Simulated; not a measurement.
Starting structure of a cell relaxation (symmetry kept):

```yaml
crystal:
  lattice:
    - [2.85921, 0.00000, 0.00000]
    - [-1.42960, 2.47615, 0.00000]
    - [0.00000, 0.00000, 5.68472]
  atoms:
    - { symbol: Mo, position: [0.00000, 0.00000, 0.00000] }
    - { symbol: Mo, position: [0.00000, 0.00000, 0.50000] }
    - { symbol: N, position: [0.66667, 0.33333, 0.25000] }
    - { symbol: N, position: [0.33333, 0.66667, 0.75000] }
```

Method: DFT PBE+D3(BJ), scalar-relativistic, plane waves, PAW.

Settings: cutoff 420 eV, Γ-centred mesh 18×18×8 on the computed 4-atom cell, Gaussian smearing of 0.10 eV; no spin polarisation.

Q: What does it relax to?

A: The volume decreases by 0.22 Å³/atom to 9.84 Å³/atom, and the energy falls by 5.4 meV/atom. Final structure:
```cif
data_structure
_symmetry_space_group_name_H-M 'P6_3/mmc'
_symmetry_Int_Tables_number 194
_cell_length_a 2.8350
_cell_length_b 2.8350
_cell_length_c 5.6560
_cell_angle_alpha 90.000
_cell_angle_beta 90.000
_cell_angle_gamma 120.000
_cell_volume 39.37
loop_
_atom_site_label
_atom_site_type_symbol
_atom_site_symmetry_multiplicity
_atom_site_Wyckoff_symbol
_atom_site_fract_x
_atom_site_fract_y
_atom_site_fract_z
_atom_site_occupancy
Mo1 Mo 2 a 0.00000 0.00000 0.00000 1
N1 N 2 d 0.66667 0.33333 0.25000 1
```

Cost: 1 run of about 0.54 core-minutes, on Intel Xeon 6975P-C (Granite Rapids) (shared hosts).